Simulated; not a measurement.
ZrO2 (P4_2/nmc), random displacements

Level of theory: DFT r2SCAN, scalar-relativistic, plane waves, PAW. Cutoff 500 eV, Γ-centred 6×6×6 k-points, Gaussian smearing of 0.05 eV. No spin polarisation. Energies are free energies at this smearing, counted from the undisturbed cell; pressure is positive in compression.

The undisturbed cell (relaxed at this level; this form isn't the usual structure):

```
Zr O
1.0
     3.60145    0.00000    0.00000
     0.00000    3.60145    0.00000
     0.00000    0.00000    5.22811
Zr O
2 4
Direct
  0.00000 0.00000 0.00000
  0.50000 0.50000 0.50000
  0.00000 0.50000 0.19678
  0.00000 0.50000 0.69678
  0.50000 0.00000 0.30322
  0.50000 0.00000 0.80322
```

The atoms are displaced (Å, in the unstrained cell):

```csv
atom,ux,uy,uz
Zr1,0.090,0.094,0.198
Zr2,0.035,0.048,-0.190
O3,-0.087,-0.070,0.046
O4,0.439,-0.052,-0.155
O5,-0.388,-0.115,-0.116
O6,-0.090,0.094,0.216
```

Strain (Voigt, engineering shear): (0.1002, 0.0798, -0.0363, -0.0045, -0.0318, -0.0176).

Q: What are the energy change, the stress and the forces?

A: ΔE = 728.4 meV/atom; stress (xx, yy, zz, yz, xz, xy; compression positive) (-18.00, -9.15, 17.02, -0.32, 7.16, 0.25) GPa; gap on the mesh 2.09 eV.
```tsv
atom	Fx (eV/Å)	Fy	Fz
Zr1	-1.26	-0.57	-5.55
Zr2	-1.00	-0.65	2.33
O3	-0.93	0.93	-0.96
O4	-2.99	0.18	1.32
O5	3.42	0.38	4.56
O6	2.77	-0.27	-1.70
```

Cost: 1 run of about 0.98 core-minutes, on Arm Neoverse V1 (shared hosts).